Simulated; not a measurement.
**ZnPtC6N6: predicting SCF behaviour**

The cell (14 atoms) is ZnPtC6N6 in the coordinates of a database entry, unrelaxed (space group Fm-3m). Forces or pressure are large there, so the entry is far from the computed equilibrium and may be faulty or of a sample under other conditions. Source: COD entry 4100930; it may be a high-temperature, high-pressure or metastable form.

```yaml
crystal:
  lattice:
    - [0.00000, 5.26100, 5.26100]
    - [5.26100, 0.00000, 5.26100]
    - [5.26100, 5.26100, 0.00000]
  atoms:
    - { symbol: Zn, position: [0.50000, 0.50000, 0.50000] }
    - { symbol: Pt, position: [0.00000, 0.00000, 0.00000] }
    - { symbol: C, position: [0.19290, 0.19290, 0.80710] }
    - { symbol: C, position: [0.80710, 0.80710, 0.19290] }
    - { symbol: C, position: [0.80710, 0.19290, 0.19290] }
    - { symbol: C, position: [0.19290, 0.80710, 0.80710] }
    - { symbol: C, position: [0.19290, 0.80710, 0.19290] }
    - { symbol: C, position: [0.80710, 0.19290, 0.80710] }
    - { symbol: N, position: [0.29570, 0.29570, 0.70430] }
    - { symbol: N, position: [0.70430, 0.70430, 0.29570] }
    - { symbol: N, position: [0.70430, 0.29570, 0.29570] }
    - { symbol: N, position: [0.29570, 0.70430, 0.70430] }
    - { symbol: N, position: [0.29570, 0.70430, 0.29570] }
    - { symbol: N, position: [0.70430, 0.29570, 0.70430] }
```

Site labels below count the atoms in this order, from 1.

These are results of DFT, PBE, PAW, plane waves, scalar-relativistic (development build ahead of 0.2.0), not measurements.

```yaml
plane_wave_cutoff: 420 eV
k_point_mesh: 3×3×3 (Γ-centred)
occupations: Fermi–Dirac smearing, 0.02 eV
valence_electrons: 84
spin: off
```

The starting density is a sum of atomic densities corrected by a trained network, so it is already close to self-consistency.

Gaps of semilocal functionals run low against measured ones.

Default run: converged in 8 iterations, with a gap of 5.35 eV on the k-mesh. The search for lower states is off, and runs that name a mixer don't switch to direct minimisation.

Question: What happens with linear mixing, β 0.05, no preconditioner (limit 70 iterations)?

Answer: Not converged after 70 iterations. The residual is still falling at the end, but too slowly: by 4.1 decades in 70 iterations (from 1.2e-01 to 9.2e-06 eV); the run has run out of iterations.

Question: Change to Gaussian smearing, width 0.15 eV (limit 70 iterations). Does it converge, and to what?

Answer: Converged in 8 iterations: free energy unchanged, zero-width estimate unchanged.

Question: What happens with Fermi–Dirac width 0.0005 eV, no switch to direct minimisation (limit 70 iterations)?

Answer: Converged in 8 iterations: free energy unchanged, zero-width estimate unchanged.

Question: Change to direct minimisation (limit 150 iterations). Does it converge, and to what?

Answer: Converged in 8 iterations: the same free energy.

Question: Change to Anderson, β 0.8, history 2, no preconditioner (limit 70 iterations). Does it converge, and to what?

Answer: Converged in 25 iterations: the same free energy.

Timing: 6 timed runs behind this (inputs of 14 atoms; 1 unconverged or failed) lasted 1.4 to 4.6 s of wall time each (median 2.1 s), on 2 threads of AMD EPYC 9R45 (Zen 5). Launch command: `dft run input.yaml --threads 2 --pin off --max-ram 5120MiB --backend cpu --events-out ev --progress --plain --runs-dir out`. The hosts were shared, so the times are rough.
